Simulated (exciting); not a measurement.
# TlCl (Fm-3m) in exciting: equation of state

How stiff is TlCl in PBE, and what volume does it want? The cell is scaled to several volumes.

Program: exciting sodium. These are calculated values, not measurements. Logs are shortened: lines on timing, memory, paths and dates and some standing lists are left out, and cuts for length are marked.

## Step 1: The crystal as given

It takes space group Fm-3m (No. 225, cubic). Conventional cell: a = 6.439 Å, b = 6.439 Å, c = 6.439 Å, α = 90.00°, β = 90.00°, γ = 90.00°. Tl (site symmetry m-3m) has 6 Cl at 3.22 Å as nearest neighbours. Around Cl (site symmetry m-3m) lie 6 Tl at 3.22 Å.

The cell comes from a database or a generator and needn't be the stable form of this composition.

## Step 2: Equation of state, PBE, 31.37 Å³/atom (volume scaled by 0.94)

The input, input.xml:

```xml
<input>
  <title>TlCl</title>
  <structure speciespath="./" tshift="false">
    <crystal scale="1">
      <basevect>0.000000000000 5.959869662033 5.959869662033</basevect>
      <basevect>5.959869662033 0.000000000000 5.959869662033</basevect>
      <basevect>5.959869662033 5.959869662033 0.000000000000</basevect>
    </crystal>
    <species speciesfile="Tl.xml" rmt="2.3">
      <atom coord="0.000000000000 0.000000000000 0.000000000000"/>
    </species>
    <species speciesfile="Cl.xml" rmt="1.9">
      <atom coord="0.500000000000 0.500000000000 0.500000000000"/>
    </species>
  </structure>
  <groundstate do="fromscratch" ngridk="7 7 7" rgkmax="7.5" gmaxvr="14" lmaxapw="10" lmaxmat="10" lmaxvr="8" xctype="GGA_PBE" stype="Fermi Dirac" swidth="0.00183747" nempty="10" ValenceRelativity="iora*" epsengy="1e-05" epspot="1e-05" maxscl="60" outputlevel="normal"/>
</input>
```

Potentials or basis: all-electron LAPW+lo, shipped species files, valence relativity iora*.

Command:

```bash
OMP_NUM_THREADS=1 exciting_smp
```

INFO.OUT:

```text
================================================================================
EXCITING SODIUM started
[... 10 lines left out ...]

 Lattice vectors (cartesian) :
      0.0000000000      5.9598696620      5.9598696620
      5.9598696620      0.0000000000      5.9598696620
      5.9598696620      5.9598696620      0.0000000000

 Reciprocal lattice vectors (cartesian) :
     -0.5271243889      0.5271243889      0.5271243889
      0.5271243889     -0.5271243889      0.5271243889
      0.5271243889      0.5271243889     -0.5271243889

 Unit cell volume                           :     423.3896937287
 Brillouin zone volume                      :       0.5858673868

 Species :    1 (Tl)
     parameters loaded from                 :    Tl.xml
     name                                   :    thallium
     nuclear charge                         :     -81.00000000
     electronic charge                      :      81.00000000
     atomic mass                            :  372567.96410000
     muffin-tin radius                      :       2.30000000
     # of radial points in muffin-tin       :     450

     atomic positions (lattice) :
       1 :   0.00000000  0.00000000  0.00000000

 Species :    2 (Cl)
     parameters loaded from                 :    Cl.xml
     name                                   :    chlorine
     nuclear charge                         :     -17.00000000
     electronic charge                      :      17.00000000
     atomic mass                            :   64626.31859000
     muffin-tin radius                      :       1.90000000
     # of radial points in muffin-tin       :     300

     atomic positions (lattice) :
       1 :   0.50000000  0.50000000  0.50000000

 Total number of atoms per unit cell        :       2

 Spin treatment                             :    spin-unpolarised

 Number of Bravais lattice symmetries       :      48
 Number of crystal symmetries               :      48

 k-point grid                               :       7    7    7
 Total number of k-points                   :      20
 k-point set is reduced with crystal symmetries

 R^MT_min * |G+k|_max (rgkmax)              :       7.50000000
 Species with R^MT_min                      :       2 (Cl)
 Maximum |G+k| for APW functions            :       3.94736842
 Maximum |G| for potential and density      :      14.00000000

 G-vector grid sizes                        :      40    40    40
 Total number of G-vectors                  :   19603

 Maximum angular momentum used for
     APW functions                          :      10
     computing H and O matrix elements      :      10
     potential and density                  :       8
     inner part of muffin-tin               :       2

 Total nuclear charge                       :     -98.00000000
 Total electronic charge                    :      98.00000000
 Total core charge                          :      72.00000000
 Total valence charge                       :      26.00000000

 Number of empty states                     :      10
 Total number of valence states             :      24

 Maximum Hamiltonian size                   :     480
 Maximum number of plane-waves              :     459
 Total number of local-orbitals             :      21

 Exchange-correlation type                  :      20
[... 23 lines left out ...]
+ SCF iteration number :    1                                                  +
++++++++++++++++++++++++++++++++++++++++++++++++++++++++++++++++++++++++++++++++
 Total energy                               :    -20745.17260435
 _______________________________________________________________
 Fermi energy                               :         0.12496403
 Kinetic energy                             :     23983.70029883
 Coulomb energy                             :    -44318.63192579
 Exchange energy                            :      -404.61132556
 Correlation energy                         :        -5.62965182

 DOS at Fermi energy (states/Ha/cell)       :         0.00000000

 Electron charges :
     core                                   :        72.00000000
     core leakage                           :         0.00087275
     valence                                :        26.00000000
     interstitial                           :         4.74286278
     charge in muffin-tin spheres :
                  atom     1    Tl          :        78.27757438
                  atom     2    Cl          :        14.97956284
     total charge in muffin-tins            :        93.25713722
     total charge                           :        98.00000000

 Estimated fundamental gap                  :         0.11340847
        valence-band maximum at    4      0.4286  0.0000  0.0000
     conduction-band minimum at    4      0.4286  0.0000  0.0000

++++++++++++++++++++++++++++++++++++++++++++++++++++++++++++++++++++++++++++++++
+ SCF iteration number :    2                                                  +
++++++++++++++++++++++++++++++++++++++++++++++++++++++++++++++++++++++++++++++++
 Total energy                               :    -20748.69832013
 _______________________________________________________________
 Fermi energy                               :         0.13040475
 Kinetic energy                             :     23980.59782515
 Coulomb energy                             :    -44319.08568125
 Exchange energy                            :      -404.58006408
 Correlation energy                         :        -5.63039995

 DOS at Fermi energy (states/Ha/cell)       :         0.00000000

 Electron charges :
     core                                   :        72.00000000
     core leakage                           :         0.00086830
     valence                                :        26.00000000
     interstitial                           :         4.84826837
     charge in muffin-tin spheres :
                  atom     1    Tl          :        78.33161278
                  atom     2    Cl          :        14.82011885
     total charge in muffin-tins            :        93.15173163
     total charge                           :        98.00000000

 Estimated fundamental gap                  :         0.10194824
        valence-band maximum at    4      0.4286  0.0000  0.0000
     conduction-band minimum at    4      0.4286  0.0000  0.0000

 RMS change in effective potential (target) :  0.544898E-01  ( 0.100000E-04)
 Absolute change in total energy   (target) :   3.52572      ( 0.100000E-04)
 Charge distance                   (target) :  0.333467E-02  ( 0.100000E-04)

++++++++++++++++++++++++++++++++++++++++++++++++++++++++++++++++++++++++++++++++
+ SCF iteration number :    3                                                  +
++++++++++++++++++++++++++++++++++++++++++++++++++++++++++++++++++++++++++++++++
 Total energy                               :    -20749.82985517
 _______________________________________________________________
 Fermi energy                               :         0.13310802
 Kinetic energy                             :     23979.38498123
 Coulomb energy                             :    -44319.02805719
 Exchange energy                            :      -404.55609949
 Correlation energy                         :        -5.63067972
[... 323 lines left out ...]
 Electron charges :
     core                                   :        72.00000000
     core leakage                           :         0.00086553
     valence                                :        26.00000000
     interstitial                           :         4.92649690
     charge in muffin-tin spheres :
                  atom     1    Tl          :        78.36989566
                  atom     2    Cl          :        14.70360743
     total charge in muffin-tins            :        93.07350310
     total charge                           :        98.00000000

 Estimated fundamental gap                  :         0.09377801
        valence-band maximum at    4      0.4286  0.0000  0.0000
     conduction-band minimum at    4      0.4286  0.0000  0.0000

 RMS change in effective potential (target) :  0.551434E-09  ( 0.100000E-04)
 Absolute change in total energy   (target) :  0.416145E-05  ( 0.100000E-04)
 Charge distance                   (target) :  0.142214E-08  ( 0.100000E-04)

++++++++++++++++++++++++++++++++++++++++++++++++++++++++++++++++++++++++++++++++
+ SCF iteration number :   14                                                  +
++++++++++++++++++++++++++++++++++++++++++++++++++++++++++++++++++++++++++++++++
 Total energy                               :    -20750.14686548
 _______________________________________________________________
 Fermi energy                               :         0.13353123
 Kinetic energy                             :     23978.64946666
 Coulomb energy                             :    -44318.62914576
 Exchange energy                            :      -404.53657427
 Correlation energy                         :        -5.63061211

 DOS at Fermi energy (states/Ha/cell)       :         0.00000000

 Electron charges :
     core                                   :        72.00000000
     core leakage                           :         0.00086553
     valence                                :        26.00000000
     interstitial                           :         4.92649690
     charge in muffin-tin spheres :
                  atom     1    Tl          :        78.36989567
                  atom     2    Cl          :        14.70360743
     total charge in muffin-tins            :        93.07350310
     total charge                           :        98.00000000

 Estimated fundamental gap                  :         0.09377801
        valence-band maximum at    4      0.4286  0.0000  0.0000
     conduction-band minimum at    4      0.4286  0.0000  0.0000

 RMS change in effective potential (target) :  0.110930E-08  ( 0.100000E-04)
 Absolute change in total energy   (target) :  0.521017E-06  ( 0.100000E-04)
 Charge distance                   (target) :  0.211874E-09  ( 0.100000E-04)

++++++++++++++++++++++++++++++++++++++++++++++++++++++++++++++++++++++++++++++++
| Convergency criteria checked for the last 2 iterations                       +
| Convergence targets achieved. Performing final SCF iteration                 +
++++++++++++++++++++++++++++++++++++++++++++++++++++++++++++++++++++++++++++++++
 Total energy                               :    -20750.14686492
 _______________________________________________________________
 Fermi energy                               :         0.13353123
 Kinetic energy                             :     23978.64946698
 Coulomb energy                             :    -44318.62914552
 Exchange energy                            :      -404.53657426
 Correlation energy                         :        -5.63061211

 DOS at Fermi energy (states/Ha/cell)       :         0.00000000

 Electron charges :
     core                                   :        72.00000000
     core leakage                           :         0.00086553
     valence                                :        26.00000000
     interstitial                           :         4.92649690
     charge in muffin-tin spheres :
                  atom     1    Tl          :        78.36989567
                  atom     2    Cl          :        14.70360743
     total charge in muffin-tins            :        93.07350310
     total charge                           :        98.00000000

 Estimated fundamental gap                  :         0.09377801
        valence-band maximum at    4      0.4286  0.0000  0.0000
     conduction-band minimum at    4      0.4286  0.0000  0.0000

++++++++++++++++++++++++++++++++++++++++++++++++++++++++++++++++++++++++++++++++
[... 12 lines left out ...]
| EXCITING SODIUM stopped                                                      =
================================================================================
```

Run time: 2.5 min. Hardware: 1 thread of Arm Neoverse N1, shared host; peak memory 0.15 GiB.

What came out:

```yaml
Free_energy: -564640.2610 eV
Band_gap_on_the_k_mesh: 2.55 eV, direct
All_electrons_inside_the_program's_atomic_spheres: Tl 78.37; Cl 14.70 (radii Tl 2.3, Cl 1.9 bohr)
```

Caveat: spin-orbit coupling is left out, which as a rule narrows the gap of such compounds by several tenths of an eV; an odd mesh through Γ misses points on the zone boundary, where band edges often lie.

## Step 3: Equation of state, PBE, 32.04 Å³/atom (volume scaled by 0.96)

Changes to input.xml since step 2:

```diff
@@ -4,5 +4,5 @@
     <crystal scale="1">
-      <basevect>0.000000000000 5.959869662033 5.959869662033</basevect>
-      <basevect>5.959869662033 0.000000000000 5.959869662033</basevect>
-      <basevect>5.959869662033 5.959869662033 0.000000000000</basevect>
+      <basevect>0.000000000000 6.001841957972 6.001841957972</basevect>
+      <basevect>6.001841957972 0.000000000000 6.001841957972</basevect>
+      <basevect>6.001841957972 6.001841957972 0.000000000000</basevect>
     </crystal>
```

Potentials or basis: all-electron LAPW+lo, shipped species files, valence relativity iora*.

Command:

```bash
OMP_NUM_THREADS=1 exciting_smp
```

It took 2.7 min on 1 thread of Arm Neoverse N1, shared host; peak memory 0.15 GiB.

Results (log left out):

* Free energy: -564640.2787 eV
* Band gap on the k mesh: 2.62 eV, direct
* All electrons inside the program's atomic spheres: Tl 78.37; Cl 14.70 (radii Tl 2.3, Cl 1.9 bohr)

Caveat: spin-orbit coupling is left out, which as a rule narrows the gap of such compounds by several tenths of an eV; an odd mesh through Γ misses points on the zone boundary, where band edges often lie.

## Step 4: Equation of state, PBE, 32.70 Å³/atom (volume scaled by 0.98)

Changes to input.xml since step 3:

```diff
@@ -4,5 +4,5 @@
     <crystal scale="1">
-      <basevect>0.000000000000 6.001841957972 6.001841957972</basevect>
-      <basevect>6.001841957972 0.000000000000 6.001841957972</basevect>
-      <basevect>6.001841957972 6.001841957972 0.000000000000</basevect>
+      <basevect>0.000000000000 6.043235279620 6.043235279620</basevect>
+      <basevect>6.043235279620 0.000000000000 6.043235279620</basevect>
+      <basevect>6.043235279620 6.043235279620 0.000000000000</basevect>
     </crystal>
```

Command:

```bash
OMP_NUM_THREADS=1 exciting_smp
```

Run time: 3.2 min. Hardware: 1 thread of Arm Neoverse N1, shared host; peak memory 0.16 GiB.

The run converged. Its results:

* Free energy: -564640.2923 eV
* Band gap on the k mesh: 2.68 eV, direct
* All electrons inside the program's atomic spheres: Tl 78.36; Cl 14.70 (radii Tl 2.3, Cl 1.9 bohr)

Caveat: spin-orbit coupling is left out, which as a rule narrows the gap of such compounds by several tenths of an eV; an odd mesh through Γ misses points on the zone boundary, where band edges often lie.

## Step 5: Equation of state, PBE, 33.37 Å³/atom

Changes to input.xml since step 4:

```diff
@@ -4,5 +4,5 @@
     <crystal scale="1">
-      <basevect>0.000000000000 6.043235279620 6.043235279620</basevect>
-      <basevect>6.043235279620 0.000000000000 6.043235279620</basevect>
-      <basevect>6.043235279620 6.043235279620 0.000000000000</basevect>
+      <basevect>0.000000000000 6.084069189046 6.084069189046</basevect>
+      <basevect>6.084069189046 0.000000000000 6.084069189046</basevect>
+      <basevect>6.084069189046 6.084069189046 0.000000000000</basevect>
     </crystal>
```

Command:

```bash
OMP_NUM_THREADS=1 exciting_smp
```

Run time: 2.8 min. Hardware: 1 thread of Arm Neoverse N1, shared host; peak memory 0.16 GiB.

Results (log left out):

| Item | Value |
| --- | --- |
| Free energy | -564640.3011 eV |
| Band gap on the k mesh | 2.73 eV, direct |
| All electrons inside the program's atomic spheres | Tl 78.36; Cl 14.70 (radii Tl 2.3, Cl 1.9 bohr) |

Caveat: spin-orbit coupling is left out, which as a rule narrows the gap of such compounds by several tenths of an eV; an odd mesh through Γ misses points on the zone boundary, where band edges often lie.

## Step 6: Equation of state, PBE, 34.04 Å³/atom (volume scaled by 1.02)

Changes to input.xml since step 5:

```diff
@@ -4,5 +4,5 @@
     <crystal scale="1">
-      <basevect>0.000000000000 6.084069189046 6.084069189046</basevect>
-      <basevect>6.084069189046 0.000000000000 6.084069189046</basevect>
-      <basevect>6.084069189046 6.084069189046 0.000000000000</basevect>
+      <basevect>0.000000000000 6.124362212178 6.124362212178</basevect>
+      <basevect>6.124362212178 0.000000000000 6.124362212178</basevect>
+      <basevect>6.124362212178 6.124362212178 0.000000000000</basevect>
     </crystal>
```

Potentials or basis: all-electron LAPW+lo, shipped species files, valence relativity iora*.

Command:

```bash
OMP_NUM_THREADS=1 exciting_smp
```

Run time: 3.1 min. Hardware: 1 thread of Arm Neoverse N1, shared host; peak memory 0.16 GiB.

The run converged. Its results:

```yaml
Free_energy: -564640.3063 eV
Band_gap_on_the_k_mesh: 2.78 eV, direct
All_electrons_inside_the_program's_atomic_spheres: Tl 78.36; Cl 14.69 (radii Tl 2.3, Cl 1.9 bohr)
```

Caveat: spin-orbit coupling is left out, which as a rule narrows the gap of such compounds by several tenths of an eV; an odd mesh through Γ misses points on the zone boundary, where band edges often lie.

(Continued in part 2 of 2.)
